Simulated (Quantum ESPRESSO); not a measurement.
# GaAs (P6_3mc) in Quantum ESPRESSO: single point with PBEsol

Aim: the single point of GaAs with PBEsol.

All numbers are computed with Quantum ESPRESSO 7.5; they aren't measurements. Logs are shortened: lines on timing, memory, paths and dates and some standing lists are left out, and cuts for length are marked.

## Step 1: The crystal as given

It takes space group P6_3mc (No. 186, hexagonal). The conventional cell has a = 3.994 Å, b = 3.994 Å, c = 6.586 Å, α = 90.00°, β = 90.00°, γ = 120.00°. Around As (site symmetry 3m) lie 4 Ga at 2.45 to 2.46 Å. Ga (site symmetry 3m) has 4 As at 2.45 to 2.46 Å as nearest neighbours.

Measurements of this composition are mostly on another form, of space group No. 216.

## Step 2: Single point, PBEsol

The input, scf.in:

```
&CONTROL
  calculation = 'scf'
  prefix = 'pwscf'
  outdir = './tmp'
  pseudo_dir = './pseudo'
/
&SYSTEM
  ibrav = 0
  nat = 4
  ntyp = 2
  ecutwfc = 84
  nbnd = 38
  occupations = 'smearing'
  smearing = 'fd'
  degauss = 0.00367493
  force_symmorphic = .true.
/
&ELECTRONS
  conv_thr = 8d-10
  electron_maxstep = 120
  mixing_beta = 0.5
/
ATOMIC_SPECIES
As    74.9216 As.upf
Ga    69.7230 Ga.upf
CELL_PARAMETERS angstrom
   3.9935904432    0.0000000000    0.0000000000
  -1.9967952216    3.4585507761    0.0000000000
   0.0000000000    0.0000000000    6.5861091900
ATOMIC_POSITIONS crystal
As     0.6666666667    0.3333333333    0.8740159000
As     0.3333333333    0.6666666667    0.3740159000
Ga     0.6666666667    0.3333333333    0.4999841000
Ga     0.3333333333    0.6666666667    0.9999841000
K_POINTS automatic
12 12 4 0 0 0
```

The input, nscf.in:

```
&CONTROL
  calculation = 'nscf'
  prefix = 'pwscf'
  outdir = './tmp'
  pseudo_dir = './pseudo'
/
&SYSTEM
  ibrav = 0
  nat = 4
  ntyp = 2
  ecutwfc = 84
  nbnd = 58
  occupations = 'fixed'
  force_symmorphic = .true.
/
&ELECTRONS
  conv_thr = 1d-08
  diago_full_acc = .true.
  diago_thr_init = 1d-06
/
ATOMIC_SPECIES
As    74.9216 As.upf
Ga    69.7230 Ga.upf
CELL_PARAMETERS angstrom
   3.9935904432    0.0000000000    0.0000000000
  -1.9967952216    3.4585507761    0.0000000000
   0.0000000000    0.0000000000    6.5861091900
ATOMIC_POSITIONS crystal
As     0.6666666667    0.3333333333    0.8740159000
As     0.3333333333    0.6666666667    0.3740159000
Ga     0.6666666667    0.3333333333    0.4999841000
Ga     0.3333333333    0.6666666667    0.9999841000
K_POINTS automatic
6 6 4 0 0 0
```

Potentials or basis: PseudoDojo 0.4.1 SR PBEsol standard.

The run is started by

```console
> OMP_NUM_THREADS=1 pw.x -in scf.in > scf.out
> OMP_NUM_THREADS=1 pw.x -in nscf.in > nscf.out
```

scf.out:

```text
This program is part of the open-source Quantum ESPRESSO suite
     for quantum simulation of materials; please cite
[... 9 lines left out ...]
     --------------------
     sticks:   dense  smooth     PW     G-vecs:    dense   smooth      PW
     Sum        1309    1309    379                63829    63829    9717

     Using Slab Decomposition

     bravais-lattice index     =            0
     lattice parameter (alat)  =       7.5468  a.u.
     unit-cell volume          =     613.8796 (a.u.)^3
     number of atoms/cell      =            4
     number of atomic types    =            2
     number of electrons       =        56.00
     number of Kohn-Sham states=           38
     kinetic-energy cutoff     =      84.0000  Ry
     charge density cutoff     =     336.0000  Ry
     scf convergence threshold =      8.0E-10
     mixing beta               =       0.5000
     number of iterations used =            8  plain     mixing
     Exchange-correlation= PBESOL
                           (   1   4  10   8   0   0   0)

     celldm(1)=   7.546792  celldm(2)=   0.000000  celldm(3)=   0.000000
     celldm(4)=   0.000000  celldm(5)=   0.000000  celldm(6)=   0.000000

     crystal axes: (cart. coord. in units of alat)
               a(1) = (   1.000000   0.000000   0.000000 )
               a(2) = (  -0.500000   0.866025   0.000000 )
               a(3) = (   0.000000   0.000000   1.649170 )

     reciprocal axes: (cart. coord. in units 2 pi/alat)
               b(1) = (  1.000000  0.577350 -0.000000 )
               b(2) = (  0.000000  1.154701  0.000000 )
               b(3) = (  0.000000 -0.000000  0.606366 )

     PseudoPot. # 1 for As read from file:
     As.upf
     Pseudo is Norm-conserving + core correction, Zval = 15.0
     Generated using ONCVPSP code by D. R. Hamann
     Using radial grid of 1342 points,  6 beta functions with:
                l(1) =   0
                l(2) =   0
                l(3) =   1
                l(4) =   1
                l(5) =   2
                l(6) =   2

     PseudoPot. # 2 for Ga read from file:
     Ga.upf
     Pseudo is Norm-conserving + core correction, Zval = 13.0
     Generated using ONCVPSP code by D. R. Hamann
     Using radial grid of 1902 points,  6 beta functions with:
                l(1) =   0
                l(2) =   0
                l(3) =   1
                l(4) =   1
                l(5) =   2
                l(6) =   2

     atomic species   valence    mass     pseudopotential
     As               15.00    74.92160     As( 1.00)
     Ga               13.00    69.72300     Ga( 1.00)

      6 Sym. Ops. (no inversion) found

   Cartesian axes

     site n.     atom                  positions (alat units)
         1        As     tau(   1) = (   0.5000000   0.2886751   1.4414007  )
         2        As     tau(   2) = (  -0.0000000   0.5773503   0.6168158  )
         3        Ga     tau(   3) = (   0.5000000   0.2886751   0.8245587  )
         4        Ga     tau(   4) = (  -0.0000000   0.5773503   1.6491437  )

     number of k points=    69  Fermi-Dirac smearing, width (Ry)=  0.0037
                       cart. coord. in units 2pi/alat
        k(    1) = (   0.0000000   0.0000000   0.0000000), wk =   0.0034722
        k(    2) = (   0.0000000   0.0000000   0.1515914), wk =   0.0069444
        k(    3) = (   0.0000000   0.0000000  -0.3031828), wk =   0.0034722
        k(    4) = (   0.0000000   0.0962250   0.0000000), wk =   0.0208333
        k(    5) = (   0.0000000   0.0962250   0.1515914), wk =   0.0208333
        k(    6) = (   0.0000000   0.0962250  -0.3031828), wk =   0.0208333
[... 61 lines left out ...]
        k(   68) = (  -0.1666667  -0.4811252   0.1515914), wk =   0.0416667
        k(   69) = (  -0.2500000  -0.5292377   0.1515914), wk =   0.0416667

     Dense  grid:    63829 G-vectors     FFT dimensions: (  45,  45,  75)

     Initial potential from superposition of free atoms

     starting charge      55.9947, renormalised to      56.0000
     Starting wfcs are   36 randomized atomic wfcs +    2 random wfcs

     Self-consistent Calculation

     iteration #  1     ecut=    84.00 Ry     beta= 0.50
     Davidson diagonalization with overlap
     ethr =  1.00E-02,  avg # of iterations =  4.7

     Threshold (ethr) on eigenvalues was too large:
     Diagonalizing with lowered threshold

     Davidson diagonalization with overlap
     ethr =  1.61E-04,  avg # of iterations =  4.1

     total energy              =    -729.21671856 Ry
     estimated scf accuracy    <       0.09042156 Ry

     iteration #  2     ecut=    84.00 Ry     beta= 0.50
     Davidson diagonalization with overlap
     ethr =  1.61E-04,  avg # of iterations =  2.0

     total energy              =    -729.22670136 Ry
     estimated scf accuracy    <       0.01003130 Ry

     iteration #  3     ecut=    84.00 Ry     beta= 0.50
     Davidson diagonalization with overlap
     ethr =  1.79E-05,  avg # of iterations =  4.3

     total energy              =    -729.22698835 Ry
     estimated scf accuracy    <       0.00151450 Ry

     iteration #  4     ecut=    84.00 Ry     beta= 0.50
     Davidson diagonalization with overlap
     ethr =  2.70E-06,  avg # of iterations =  5.0

     total energy              =    -729.22706353 Ry
     estimated scf accuracy    <       0.00003458 Ry

     iteration #  5     ecut=    84.00 Ry     beta= 0.50
     Davidson diagonalization with overlap
     ethr =  6.17E-08,  avg # of iterations =  2.0
[... 8 lines left out ...]
     total energy              =    -729.22706906 Ry
     estimated scf accuracy    <       0.00000016 Ry

     iteration #  7     ecut=    84.00 Ry     beta= 0.50
     Davidson diagonalization with overlap
     ethr =  2.93E-10,  avg # of iterations =  2.3

     total energy              =    -729.22706910 Ry
     estimated scf accuracy    <       0.00000002 Ry

     iteration #  8     ecut=    84.00 Ry     beta= 0.50
     Davidson diagonalization with overlap
     ethr =  2.79E-11,  avg # of iterations =  2.2

     total energy              =    -729.22706911 Ry
     estimated scf accuracy    <          5.2E-09 Ry

     iteration #  9     ecut=    84.00 Ry     beta= 0.50
     Davidson diagonalization with overlap
     ethr =  9.30E-12,  avg # of iterations =  2.0

     End of self-consistent calculation

          k = 0.0000 0.0000 0.0000 (  7909 PWs)   bands (ev):

   -26.6434 -26.6432 -26.6402 -26.6402 -26.6398 -26.6398 -26.6313 -26.6313
   -26.6307 -26.6307  -6.3041  -6.2260  -6.2239  -6.2239  -6.2115  -6.2115
    -6.1559  -6.1559  -6.1435  -6.1435  -4.1435  -2.4107   1.9280   7.4161
     7.4161   8.4816   8.6670   8.6670   9.0644   9.3028  12.1232  12.1232
    12.4885  14.0327  14.0327  15.7588  16.6640  16.6640

          k = 0.0000 0.0000 0.1516 (  7902 PWs)   bands (ev):

   -26.6434 -26.6432 -26.6402 -26.6402 -26.6398 -26.6398 -26.6312 -26.6312
   -26.6308 -26.6308  -6.2936  -6.2386  -6.2224  -6.2224  -6.2136  -6.2136
    -6.1537  -6.1537  -6.1450  -6.1450  -3.9646  -2.7921   2.6647   6.5087
     7.5619   7.5619   8.4306   8.4306   9.4989  10.3655  12.3564  12.3564
    12.5965  13.6467  13.6467  16.1946  16.4495  17.2375

          k = 0.0000 0.0000-0.3032 (  7860 PWs)   bands (ev):

   -26.6433 -26.6433 -26.6400 -26.6400 -26.6400 -26.6400 -26.6310 -26.6310
   -26.6310 -26.6310  -6.2671  -6.2670  -6.2184  -6.2184  -6.2184  -6.2184
    -6.1491  -6.1491  -6.1491  -6.1491  -3.4636  -3.4636   4.3749   4.3749
     7.9542   7.9542   7.9542   7.9542  10.0367  10.0367  12.9367  12.9367
    12.9367  12.9367  14.3691  14.3691  17.0477  17.0478

          k = 0.0000 0.0962 0.0000 (  7961 PWs)   bands (ev):

   -26.6434 -26.6431 -26.6403 -26.6402 -26.6398 -26.6397 -26.6313 -26.6312
   -26.6308 -26.6307  -6.3064  -6.2304  -6.2242  -6.2222  -6.2094  -6.2094
    -6.1566  -6.1559  -6.1446  -6.1432  -4.0706  -2.3545   1.9646   6.7093
     7.2664   7.5987   8.3961   8.5675   9.8838   9.9871  11.9907  12.2975
    12.6747  13.9662  14.3151  15.8974  16.2979  16.5074
[... 107 lines left out ...]
   -26.6428 -26.6428 -26.6402 -26.6401 -26.6395 -26.6394 -26.6312 -26.6311
   -26.6303 -26.6302  -6.3163  -6.3163  -6.1994  -6.1994  -6.1950  -6.1950
    -6.1578  -6.1578  -6.1438  -6.1438  -2.2002  -2.2002   2.1632   2.1632
     6.3720   6.3720   6.6325   6.6325   9.9803   9.9803  11.6961  11.6961
    15.3984  15.3984  16.5892  16.5892  18.4258  18.4258

          k = 0.0000-0.5774 0.0000 (  8012 PWs)   bands (ev):

   -26.6428 -26.6426 -26.6405 -26.6400 -26.6398 -26.6391 -26.6313 -26.6310
   -26.6304 -26.6299  -6.3345  -6.3083  -6.2063  -6.2061  -6.1834  -6.1798
    -6.1680  -6.1576  -6.1467  -6.1369  -2.4358  -1.6546   1.7808   2.8008
     4.5243   5.9361   6.2203   7.4415   9.9066  10.9004  12.3771  13.1845
    14.1637  14.6720  16.5674  17.4080  18.6893  19.2061

          k = 0.0000-0.5774 0.1516 (  7984 PWs)   bands (ev):

   -26.6428 -26.6427 -26.6404 -26.6400 -26.6397 -26.6392 -26.6313 -26.6311
   -26.6304 -26.6300  -6.3298  -6.3112  -6.2049  -6.2023  -6.1874  -6.1862
    -6.1643  -6.1557  -6.1458  -6.1390  -2.3283  -1.7705   1.7240   2.4342
     5.1708   6.1039   6.6944   7.1420   9.9240  10.0493  12.2619  12.7471
    13.8396  14.6644  17.4483  18.0920  19.0754  19.3573

          k = 0.0000-0.5774-0.3032 (  8008 PWs)   bands (ev):

   -26.6428 -26.6428 -26.6402 -26.6401 -26.6394 -26.6394 -26.6312 -26.6311
   -26.6302 -26.6302  -6.3196  -6.3196  -6.1988  -6.1988  -6.1938  -6.1938
    -6.1578  -6.1578  -6.1430  -6.1430  -2.0552  -2.0552   1.9080   1.9080
     6.4448   6.4448   6.5634   6.5634   9.8738   9.8738  11.5153  11.5153
    15.4528  15.4528  16.6311  16.6311  19.4127  19.4127

          k = 0.0833 0.1443 0.0000 (  7953 PWs)   bands (ev):

   -26.6433 -26.6431 -26.6403 -26.6402 -26.6398 -26.6396 -26.6313 -26.6312
   -26.6308 -26.6306  -6.3105  -6.2418  -6.2213  -6.2193  -6.2056  -6.2056
    -6.1578  -6.1560  -6.1464  -6.1427  -3.9275  -2.2464   2.0262   5.9441
     6.6142   7.0211   8.2108   8.3162  10.4878  10.6043  11.8503  12.6663
    12.9792  13.8818  14.9181  15.4276  15.9118  17.1707

          k = 0.0833 0.1443 0.1516 (  7955 PWs)   bands (ev):

   -26.6432 -26.6431 -26.6402 -26.6401 -26.6399 -26.6397 -26.6312 -26.6311
   -26.6309 -26.6307  -6.3012  -6.2532  -6.2184  -6.2176  -6.2077  -6.2077
    -6.1560  -6.1539  -6.1479  -6.1444  -3.7536  -2.6141   2.7033   5.8126
     6.1611   7.1050   7.7467   8.0503  10.7671  10.9553  12.0971  12.9256
    12.9704  13.3719  14.5302  16.0459  16.2849  16.8440

          k = 0.0833 0.1443-0.3032 (  7960 PWs)   bands (ev):

   -26.6432 -26.6432 -26.6401 -26.6400 -26.6399 -26.6399 -26.6311 -26.6310
   -26.6309 -26.6309  -6.2780  -6.2780  -6.2139  -6.2139  -6.2119  -6.2119
    -6.1521  -6.1521  -6.1487  -6.1487  -3.2661  -3.2661   4.2081   4.2081
     6.8000   6.8000   7.5317   7.5317  11.1887  11.1887  12.3808  12.3808
    13.7369  13.7369  14.2969  14.2969  17.5257  17.5258
[... 339 lines left out ...]
   -26.6428 -26.6427 -26.6402 -26.6401 -26.6397 -26.6394 -26.6311 -26.6310
   -26.6306 -26.6303  -6.3221  -6.2980  -6.2072  -6.2048  -6.1922  -6.1910
    -6.1598  -6.1571  -6.1485  -6.1433  -2.7767  -1.9049   2.1643   3.3699
     5.0999   5.4894   6.5357   7.2115  10.6991  11.9128  12.4325  13.1523
    13.7902  14.1508  15.3195  16.3766  17.0610  18.3523

          k =-0.1667-0.4811 0.1516 (  7987 PWs)   bands (ev):

   -26.6427 -26.6426 -26.6403 -26.6400 -26.6397 -26.6393 -26.6311 -26.6309
   -26.6305 -26.6302  -6.3256  -6.3088  -6.2057  -6.2012  -6.1897  -6.1878
    -6.1610  -6.1558  -6.1486  -6.1427  -2.3809  -1.7487   1.9011   2.7040
     4.9351   5.5616   6.2139   6.8664  10.7656  11.7155  12.2986  12.9265
    13.6178  15.1746  16.3305  16.6138  17.3020  18.7344

          k =-0.2500-0.5292 0.1516 (  7986 PWs)   bands (ev):

   -26.6426 -26.6426 -26.6401 -26.6400 -26.6398 -26.6394 -26.6310 -26.6308
   -26.6306 -26.6303  -6.3237  -6.3149  -6.2066  -6.1961  -6.1896  -6.1880
    -6.1584  -6.1548  -6.1509  -6.1455  -2.0719  -1.7215   1.9407   2.3784
     4.4792   5.6557   5.8146   6.5532  11.2976  11.7801  12.2402  13.5202
    14.5204  15.2450  16.0198  16.4615  17.2880  18.1257

     the Fermi energy is     8.8929 ev

!    total energy              =    -729.22706911 Ry
     estimated scf accuracy    <          4.5E-10 Ry
     smearing contrib. (-TS)   =      -0.00000435 Ry
     internal energy E=F+TS    =    -729.22706476 Ry

     The total energy is F=E-TS. E is the sum of the following terms:
     one-electron contribution =    -387.26223207 Ry
     hartree contribution      =     230.24520795 Ry
     xc contribution           =    -176.92354913 Ry
     ewald contribution        =    -395.28649151 Ry

     convergence has been achieved in   9 iterations

=------------------------------------------------------------------------------=
   JOB DONE.
=------------------------------------------------------------------------------=
```

Run time: 3.1 min. Hardware: 1 thread of AMD EPYC 9R45 (Zen 5), shared host; peak memory 0.42 GiB.

Results:

```
Band gap on the k mesh, mean-field level : 0.40 eV, direct
```
